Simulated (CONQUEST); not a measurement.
# TiAs (P6_3/mmc) in CONQUEST: equation of state

How stiff is TiAs in PBEsol, and what volume does it want? The cell is scaled to several volumes.

Everything below comes from runs of CONQUEST 1.3. Logs are shortened: lines on timing, memory, paths and dates and some standing lists are left out, and cuts for length are marked.

## 1. The crystal as given

The structure is hexagonal, space group P6_3/mmc (No. 194). Conventional cell: a = 3.680 Å, b = 3.680 Å, c = 6.024 Å, α = 90.00°, β = 90.00°, γ = 120.00°. As (site symmetry -6m2) is surrounded by 6 Ti at 2.60 Å. Ti (site symmetry -3m) has 6 As at 2.60 Å as nearest neighbours.

The cell is a database's computed one.

## 2. Equation of state, PBEsol, 16.60 Å³/atom (volume scaled by 0.94)

Conquest_input

```
IO.Title TiAs
IO.Coordinates coords.dat
IO.FractionalAtomicCoords T
IO.Iprint 2
IO.Iprint_init 1
General.NumberOfSpecies 2
General.PseudopotentialType hamann
AtomMove.TypeOfRun static
AtomMove.FullStress T
Grid.PointsAlongX 40
Grid.PointsAlongY 64
Grid.PointsAlongZ 72
DM.SolutionMethod diagon
Diag.MPMesh T
Diag.GammaCentred T
Diag.MPMeshX 7
Diag.MPMeshY 5
Diag.MPMeshZ 4
Diag.kT 0.00183747
minE.SCTolerance 1e-6
SC.MaxIters 100
IO.AtomChargeOutput T
%block ChemicalSpeciesLabel
1 74.920 As
2 47.880 Ti
%endblock
```

coords.dat

```
    6.8125771105     0.0000000000     0.0000000000
    0.0000000000    11.1507079941     0.0000000000
    0.0000000000     0.0000000000    11.7997296863
8
  0.0000000000   0.2500000000   0.6666666670 1 T T T
  0.5000000000   0.2500000000   0.1666666670 1 T T T
  0.0000000000   0.7500000000   0.3333333330 1 T T T
  0.5000000000   0.7500000000   0.8333333330 1 T T T
  0.0000000000   0.0000000000   0.0000000000 2 T T T
  0.5000000000   0.0000000000   0.5000000000 2 T T T
  0.0000000000   0.5000000000   0.0000000000 2 T T T
  0.5000000000   0.5000000000   0.5000000000 2 T T T
```

Potentials or basis: PseudoDojo NC PBEsol, DZP, grid of 40 × 64 × 72 points.

Started as:

```bash
$ OMP_NUM_THREADS=1 Conquest
```

Standard output:

```text
Simulation cell dimensions:     6.8126 a0 x    11.1507 a0 x    11.7997 a0

      Atomic coordinates (a0)
         Atom         X         Y         Z  Species
            1    0.0000    2.7877    7.8665        1
            2    3.4063    2.7877    1.9666        1
            3    0.0000    8.3630    3.9332        1
            4    3.4063    8.3630    9.8331        1
            5    0.0000    0.0000    0.0000        2
            6    3.4063    0.0000    5.8999        2
            7    0.0000    5.5754    0.0000        2
            8    3.4063    5.5754    5.8999        2

         Monkhorst-Pack mesh:   7 x   5 x   4 gamma-centred
        This calculation includes non-local pseudopotentials,
         with a maximum core radius of      8.22691935

    Job title: TiAs
    Job to be run: static calculation

[... 5 lines left out ...]
      Using Fermi-Dirac smearing

    Integration grid size:     40 x   64 x   72

    Integration grid spacing:  0.170 a0 x 0.174 a0 x 0.164 a0

    Number of species:  2
    --------------------------------------------------------
    |   #  mass (au)  Charge (e)  SF Rad (a0)  NSF  Label  |
    --------------------------------------------------------
    |   1     74.920      15.000        7.143   18  As     |
    |   2     47.880      12.000        8.537   19  Ti     |
    --------------------------------------------------------
          SCF tolerance:                 0.00000100
          SCF iterations:               100

    LibXC version:  6. 2. 2
    Using the GGA functional Perdew, Burke & Ernzerhof SOL
    Using the GGA functional Perdew, Burke & Ernzerhof SOL

           radial cut-off to be used is taken to be max PAO cut-off radius for this species:    6.879799

           greatest ang. mom. for making density from PAOs:  2

           radial cut-off to be used is taken to be max PAO cut-off radius for this species:    8.226919

           greatest ang. mom. for making density from PAOs:  2
    Minimum blocs/proc is     2880. Maximum blocs/proc is     2880
    set_atom_dens: In set_atomic_density, electrons :     108.000000000000
 matrix_size & matrix_size_padH =          148         148

    Screened ion int: energy:    -507.466908612223 Ha

    new_SC_potl: Starting.  Tolerance:  0.10000E-05

    PulayMixSC: Starting Pulay mixing, A_up =  0.500 A_dn =  0.500
    PulayMixSC: Spin non-polarised calculation.
          Harris-Foulkes Energy            :      -661.158936716311018 Ha
          GroundState Energy (E-(1/2)TS)   :      -661.159883559071318 Ha
          Free Energy (E-TS)               :      -661.160830401831504 Ha
          DFT Total Energy                 :      -661.100522389819616 Ha
          Total number of electrons        :       108.000000000009038
    PulayMixSC: Pulay iteration     1 residual:              0.12240E-02
          Harris-Foulkes Energy            :      -661.143007126521070 Ha
          GroundState Energy (E-(1/2)TS)   :      -661.144143027553469 Ha
          Free Energy (E-TS)               :      -661.145278928585867 Ha
          DFT Total Energy                 :      -661.103674780489882 Ha
          Total number of electrons        :       108.000043043113351
    PulayMixSC: Pulay iteration     2 residual:              0.76360E-03
          Harris-Foulkes Energy            :      -661.134779028880303 Ha
          GroundState Energy (E-(1/2)TS)   :      -661.135851037151497 Ha
          Free Energy (E-TS)               :      -661.136923045422805 Ha
          DFT Total Energy                 :      -661.127393891469296 Ha
          Total number of electrons        :       108.000057056041740
    PulayMixSC: Pulay iteration     3 residual:              0.37585E-03
          Harris-Foulkes Energy            :      -661.132521052419293 Ha
          GroundState Energy (E-(1/2)TS)   :      -661.133633271184181 Ha
          Free Energy (E-TS)               :      -661.134745489948955 Ha
          DFT Total Energy                 :      -661.132446416986568 Ha
          Total number of electrons        :       108.000076082936246
    PulayMixSC: Pulay iteration     4 residual:              0.67082E-04
          Harris-Foulkes Energy            :      -661.132507800352414 Ha
          GroundState Energy (E-(1/2)TS)   :      -661.133614079017207 Ha
          Free Energy (E-TS)               :      -661.134720357681999 Ha
          DFT Total Energy                 :      -661.132507193277434 Ha
          Total number of electrons        :       108.000083199994791
    PulayMixSC: Pulay iteration     5 residual:              0.76868E-05
          Harris-Foulkes Energy            :      -661.132505766092891 Ha
          GroundState Energy (E-(1/2)TS)   :      -661.133613009566261 Ha
          Free Energy (E-TS)               :      -661.134720253039632 Ha
          DFT Total Energy                 :      -661.132505341877277 Ha
          Total number of electrons        :       108.000082659095767
    PulayMixSC: Pulay iteration     6 residual:              0.39082E-05
          Harris-Foulkes Energy            :      -661.132506404010428 Ha
          GroundState Energy (E-(1/2)TS)   :      -661.133613129594664 Ha
          Free Energy (E-TS)               :      -661.134719855179014 Ha
          DFT Total Energy                 :      -661.132506402328204 Ha
          Total number of electrons        :       108.000083046826703
    PulayMixSC: Pulay iteration     7 residual:              0.18561E-06
    PulayMixSC: Reached SCF tolerance of  0.18561E-06 after      7 iterations
      | Number of electrons      =       108.000083
      |* band energy as 2Tr[K.H] =      -129.504093543250093 Ha
      |  screened ion-ion energy =      -507.466908612222596 Ha
      |  Ha correction           =         1.635997358263230 Ha
      |  XC correction           =       -25.797505645100454 Ha
      | GS Energy as E-(1/2)TS   =      -661.133613129594664 Ha
      | Free Energy as E-TS      =      -661.134719855179014 Ha
      |* Harris-Foulkes energy   =      -661.132506404010428 Ha
      |* DFT total energy        =      -661.132506402328204 Ha
      |  estimated accuracy      =        -0.000000001682224 Ha

    force: Forces on atoms (Ha/a0)
    force:  Atom   X              Y              Z
    force:     1  -0.0000000000   0.0000000004  -0.0000247984
    force:     2  -0.0000000000   0.0000000003  -0.0000247989
    force:     3   0.0000000000  -0.0000000004   0.0000247984
    force:     4  -0.0000000000  -0.0000000003   0.0000247989
    force:     5  -0.0000000000   0.0000000000   0.0000000000
    force:     6  -0.0000000000   0.0000000000  -0.0000000000
    force:     7   0.0000000000   0.0000000000   0.0000000000
    force:     8  -0.0000000000   0.0000000000   0.0000000000

    force: Maximum force :        0.00002480(Ha/a0) on atom         4 in z direction
    force: Force Residual:        0.00001754 Ha/a0
    force: Total stress:         -5.81020343     0.00000000     0.00000000 GPa
                             0.00000000    -9.91876615     0.00000001
                             0.00000000     0.00000001    -5.98165563
    force: Average pressure:      7.23687507 GPa

    force: Finished force
    get_E_and_F: Change in energy during last step of electronic optimisation: -0.63792E-06

    BIBLIOGRAPHY: Please consider citing the following references in the conquest.bib file

    CONQUEST:         Bowler2002pt, Miyazaki2004, Nakata2020
    Basis:            Bowler2019
    DM:               Bowler:2006xr
    Pseudopotentials: Hamann2013, Bowler2019
    XC references from LibXC:
```

Wall time 3.3 min (1 thread of Intel Xeon 6975P-C (Granite Rapids), shared host); peak memory 2.4 GiB.

What came out:

```
Free energy            : -17990.3922 eV
Pressure               : 7.2 GPa
Band gap on the k mesh : none (metal or under the smearing width)
Mulliken charges       : As -0.43; Ti +0.43 e
```

Caveat: Mulliken charges move with the basis; the basis of atomic orbitals isn't converged, which shifts pressures, moduli and gaps.

## 3. Equation of state, PBEsol, 16.96 Å³/atom (volume scaled by 0.96)

Conquest_input is that of step 2.

coords.dat: that of step 2 with these lines changed.

```diff
@@ -1,4 +1,4 @@
-    6.8125771105     0.0000000000     0.0000000000
-    0.0000000000    11.1507079941     0.0000000000
-    0.0000000000     0.0000000000    11.7997296863
+    6.8605545864     0.0000000000     0.0000000000
+    0.0000000000    11.2292366940     0.0000000000
+    0.0000000000     0.0000000000    11.8828291121
 8
```

Potentials or basis: PseudoDojo NC PBEsol, DZP, grid of 40 × 64 × 72 points.

Started as:

```bash
$ OMP_NUM_THREADS=1 Conquest
```

Wall time 2.7 min (1 thread of Intel Xeon 6975P-C (Granite Rapids), shared host); peak memory 2.3 GiB.

It converged, with:

| Item | Value |
| --- | --- |
| Free energy | -17990.4939 eV |
| Pressure | 4.4 GPa |
| Band gap on the k mesh | none (metal or under the smearing width) |
| Mulliken charges | As -0.41; Ti +0.41 e |

Caveat: Mulliken charges move with the basis; the basis of atomic orbitals isn't converged, which shifts pressures, moduli and gaps.

## 4. Equation of state, PBEsol, 17.31 Å³/atom (volume scaled by 0.98)

Conquest_input is that of step 3.

coords.dat: that of step 3 with these lines changed.

```diff
@@ -1,4 +1,4 @@
-    6.8605545864     0.0000000000     0.0000000000
-    0.0000000000    11.2292366940     0.0000000000
-    0.0000000000     0.0000000000    11.8828291121
+    6.9078702512     0.0000000000     0.0000000000
+    0.0000000000    11.3066821530     0.0000000000
+    0.0000000000     0.0000000000    11.9647822473
 8
```

Started as:

```bash
$ OMP_NUM_THREADS=1 Conquest
```

Wall time 2.5 min (1 thread of Intel Xeon 6975P-C (Granite Rapids), shared host); peak memory 2.2 GiB.

Results (log left out):

```
Free energy            : -17990.5459 eV
Pressure               : 1.5 GPa
Band gap on the k mesh : none (metal or under the smearing width)
Mulliken charges       : As -0.39; Ti +0.39 e
```

Caveat: Mulliken charges move with the basis; the basis of atomic orbitals isn't converged, which shifts pressures, moduli and gaps.

## 5. Equation of state, PBEsol, 17.66 Å³/atom

Conquest_input is that of step 4.

coords.dat: that of step 4 with these lines changed.

```diff
@@ -1,4 +1,4 @@
-    6.9078702512     0.0000000000     0.0000000000
-    0.0000000000    11.3066821530     0.0000000000
-    0.0000000000     0.0000000000    11.9647822473
+    6.9545464661     0.0000000000     0.0000000000
+    0.0000000000    11.3830809715     0.0000000000
+    0.0000000000     0.0000000000    12.0456278231
 8
```

Potentials or basis: PseudoDojo NC PBEsol, DZP, grid of 40 × 64 × 72 points.

Started as:

```bash
$ OMP_NUM_THREADS=1 Conquest
```

Standard output:

```text
Simulation cell dimensions:     6.9545 a0 x    11.3831 a0 x    12.0456 a0

      Atomic coordinates (a0)
         Atom         X         Y         Z  Species
            1    0.0000    2.8458    8.0304        1
            2    3.4773    2.8458    2.0076        1
            3    0.0000    8.5373    4.0152        1
            4    3.4773    8.5373   10.0380        1
            5    0.0000    0.0000    0.0000        2
            6    3.4773    0.0000    6.0228        2
            7    0.0000    5.6915    0.0000        2
            8    3.4773    5.6915    6.0228        2

         Monkhorst-Pack mesh:   7 x   5 x   4 gamma-centred
        This calculation includes non-local pseudopotentials,
         with a maximum core radius of      8.22691935

    Job title: TiAs
    Job to be run: static calculation

[... 5 lines left out ...]
      Using Fermi-Dirac smearing

    Integration grid size:     40 x   64 x   72

    Integration grid spacing:  0.174 a0 x 0.178 a0 x 0.167 a0

[... 74 lines left out ...]
      | Number of electrons      =       108.000101
      |* band energy as 2Tr[K.H] =      -128.695351979718225 Ha
      |  screened ion-ion energy =      -508.372697965595250 Ha
      |  Ha correction           =         1.797259141327451 Ha
      |  XC correction           =       -25.867319562090501 Ha
      | GS Energy as E-(1/2)TS   =      -661.139277608330076 Ha
      | Free Energy as E-TS      =      -661.140452421911164 Ha
      |* Harris-Foulkes energy   =      -661.138102794749102 Ha
      |* DFT total energy        =      -661.138102790829635 Ha
      |  estimated accuracy      =        -0.000000003919467 Ha

    force: Forces on atoms (Ha/a0)
    force:  Atom   X              Y              Z
    force:     1   0.0000000000  -0.0000000001   0.0000216998
    force:     2  -0.0000000000  -0.0000000001   0.0000216993
    force:     3   0.0000000000   0.0000000001  -0.0000216998
    force:     4  -0.0000000000   0.0000000001  -0.0000216993
    force:     5   0.0000000000   0.0000000000   0.0000000000
    force:     6  -0.0000000000   0.0000000000   0.0000000000
    force:     7   0.0000000000  -0.0000000000  -0.0000000000
    force:     8  -0.0000000000  -0.0000000000   0.0000000000

    force: Maximum force :        0.00002170(Ha/a0) on atom         3 in z direction
    force: Force Residual:        0.00001534 Ha/a0
    force: Total stress:          1.99000863     0.00000000     0.00000000 GPa
                            -0.00000000    -0.17695546    -0.00000000
                             0.00000000    -0.00000000     1.85808180
    force: Average pressure:     -1.22371166 GPa

    force: Finished force
    get_E_and_F: Change in energy during last step of electronic optimisation: -0.28685E-06

    BIBLIOGRAPHY: Please consider citing the following references in the conquest.bib file

    CONQUEST:         Bowler2002pt, Miyazaki2004, Nakata2020
    Basis:            Bowler2019
    DM:               Bowler:2006xr
    Pseudopotentials: Hamann2013, Bowler2019
    XC references from LibXC:
```

Run time: 2.6 min. Hardware: 1 thread of Intel Xeon 6975P-C (Granite Rapids), shared host; peak memory 2.2 GiB.

What came out:

```yaml
Free_energy: -17990.5482 eV
Pressure: -1.2 GPa
Band_gap_on_the_k_mesh: none (metal or under the smearing width)
Mulliken_charges: As -0.37; Ti +0.37 e
```

Caveat: Mulliken charges move with the basis; the basis of atomic orbitals isn't converged, which shifts pressures, moduli and gaps.

## 6. Equation of state, PBEsol, 18.02 Å³/atom (volume scaled by 1.02)

Conquest_input is that of step 5.

coords.dat: that of step 5 with these lines changed.

```diff
@@ -1,4 +1,4 @@
-    6.9545464661     0.0000000000     0.0000000000
-    0.0000000000    11.3830809715     0.0000000000
-    0.0000000000     0.0000000000    12.0456278231
+    7.0006044075     0.0000000000     0.0000000000
+    0.0000000000    11.4584678107     0.0000000000
+    0.0000000000     0.0000000000    12.1254025177
 8
```

Potentials or basis: PseudoDojo NC PBEsol, DZP, grid of 40 × 64 × 72 points.

Started as:

```bash
$ OMP_NUM_THREADS=1 Conquest
```

Wall time 2.4 min (1 thread of Intel Xeon 6975P-C (Granite Rapids), shared host); peak memory 2.2 GiB.

It converged, with:

```
Free energy            : -17990.5067 eV
Pressure               : -3.4 GPa
Band gap on the k mesh : none (metal or under the smearing width)
Mulliken charges       : As -0.36; Ti +0.36 e
```

Caveat: Mulliken charges move with the basis; the basis of atomic orbitals isn't converged, which shifts pressures, moduli and gaps.

## 7. Equation of state, PBEsol, 18.37 Å³/atom (volume scaled by 1.04)

Conquest_input is that of step 6.

coords.dat: that of step 6 with these lines changed.

```diff
@@ -1,4 +1,4 @@
-    7.0006044075     0.0000000000     0.0000000000
-    0.0000000000    11.4584678107     0.0000000000
-    0.0000000000     0.0000000000    12.1254025177
+    7.0460641514     0.0000000000     0.0000000000
+    0.0000000000    11.5328755308     0.0000000000
+    0.0000000000     0.0000000000    12.2041411038
 8
```

Started as:

```bash
$ OMP_NUM_THREADS=1 Conquest
```

Run time: 2.5 min. Hardware: 1 thread of Intel Xeon 6975P-C (Granite Rapids), shared host; peak memory 2.2 GiB.

Results (log left out):

```
Free energy            : -17990.4283 eV
Pressure               : -5.5 GPa
Band gap on the k mesh : none (metal or under the smearing width)
Mulliken charges       : As -0.35; Ti +0.35 e
```

Caveat: Mulliken charges move with the basis; the basis of atomic orbitals isn't converged, which shifts pressures, moduli and gaps.

## 8. Equation of state, PBEsol, 18.72 Å³/atom (volume scaled by 1.06)

Conquest_input is that of step 7.

coords.dat: that of step 7 with these lines changed.

```diff
@@ -1,4 +1,4 @@
-    7.0460641514     0.0000000000     0.0000000000
-    0.0000000000    11.5328755308     0.0000000000
-    0.0000000000     0.0000000000    12.2041411038
+    7.0909447510     0.0000000000     0.0000000000
+    0.0000000000    11.6063353173     0.0000000000
+    0.0000000000     0.0000000000    12.2818765825
 8
```

Started as:

```bash
$ OMP_NUM_THREADS=1 Conquest
```

Run time: 2.3 min. Hardware: 1 thread of Intel Xeon 6975P-C (Granite Rapids), shared host; peak memory 2.1 GiB.

The run converged. Its results:

```yaml
Free_energy: -17990.3134 eV
Pressure: -7.5 GPa
Largest_force: 0.003 eV/Å
Band_gap_on_the_k_mesh: none (metal or under the smearing width)
Mulliken_charges: As -0.35; Ti +0.35 e
```

Caveat: Mulliken charges move with the basis; the basis of atomic orbitals isn't converged, which shifts pressures, moduli and gaps.

## 9. Equation of state, PBEsol

Potentials or basis: PseudoDojo NC PBEsol, DZP, grid of 40 × 64 × 72 points.

No new run: the results of the series are fitted here.

What came out:

```yaml
Equilibrium_volume: 17.51 Å³/atom
Bulk_modulus_at_fixed_shape_and_positions: 126 GPa
Pressure_derivative_of_the_bulk_modulus: "3.9 (rough: it moves with the points fitted)"
```

Energy against volume, from the lowest point:
```
volume (Å³/atom)  energy (meV/atom)
          16.603              19.50
          16.957               6.79
          17.310               0.28
          17.663               0.00
          18.017               5.18
          18.370              14.99
          18.723              29.35
```

Caveat: the DZP basis gives volumes some 2 % larger than converged bases do, and moduli off by several per cent; the cell was scaled at fixed shape and fractional positions, which overstates the stiffness of a crystal with free parameters, most of all of layers and chains; the basis of atomic orbitals isn't converged, which shifts pressures, moduli and gaps.
